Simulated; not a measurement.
Time and memory for Li₂Ge₂O₅

```yaml
crystal:
  lattice:
    - [2.97085574, -7.64629781, 0.0]
    - [2.97085574, 7.64629781, 0.0]
    - [0.0, 0.0, 4.94905911]
  atoms:
    - { symbol: Li, position: [0.09360291, 0.20457516, 0.60480918] }
    - { symbol: Li, position: [0.20457516, 0.09360291, 0.10480918] }
    - { symbol: Li, position: [0.79542484, 0.90639709, 0.10480918] }
    - { symbol: Li, position: [0.90639709, 0.79542484, 0.60480918] }
    - { symbol: Ge, position: [0.19348383, 0.484926, 0.09888749] }
    - { symbol: Ge, position: [0.80651617, 0.515074, 0.09888749] }
    - { symbol: Ge, position: [0.515074, 0.80651617, 0.59888749] }
    - { symbol: Ge, position: [0.484926, 0.19348383, 0.59888749] }
    - { symbol: O, position: [0.7739902, 0.90621178, 0.49097377] }
    - { symbol: O, position: [0.90621178, 0.7739902, 0.99097377] }
    - { symbol: O, position: [0.5, 0.0, 0.50560396] }
    - { symbol: O, position: [0.2260098, 0.09378822, 0.49097377] }
    - { symbol: O, position: [0.0, 0.5, 0.00560396] }
    - { symbol: O, position: [0.52075557, 0.25163721, 0.95256158] }
    - { symbol: O, position: [0.25163721, 0.52075557, 0.45256158] }
    - { symbol: O, position: [0.74836279, 0.47924443, 0.45256158] }
    - { symbol: O, position: [0.47924443, 0.74836279, 0.95256158] }
    - { symbol: O, position: [0.09378822, 0.2260098, 0.99097377] }
kpoints:
  mp_grid: { grid: [4, 4, 4] }
scf:
  occupations: { method: fermi_dirac, width: 0.02 }
hamiltonian:
  xc: pbe
  pseudopotentials: { kind: paw }
output:
  forces: true
  stress: true
  populations: true
  efg:
    quadrupole_moments_barn: { Li: -0.0401, Ge: -0.196, O: -0.02558 }
    contact_densities: true
  write_density: true
  write_potential: true
  elf: true
  volumetric_format: npy
basis:
  ecutwfc: 300
```

```sh
dft run input.yaml --threads 1 --pin off --max-ram 2560MiB --backend cpu --events-out ev --progress --plain --runs-dir out
```

It runs on 1 thread of Arm Neoverse V2 (aarch64; 8 cores open to the job, memory cap 2.5 GiB, no GPU), a shared host with a load of 0.4 a core.

(1) Estimate the wall time and the peak memory.

## Answers

(1) About 37 s of wall time (37 s of CPU time) and 0.47 GiB. The run holds 128 valence electrons in 82 bands, about 2649 plane waves a k-point and 21 irreducible k-points, and took 8 SCF iterations. Times on a shared host vary by tens of per cent.
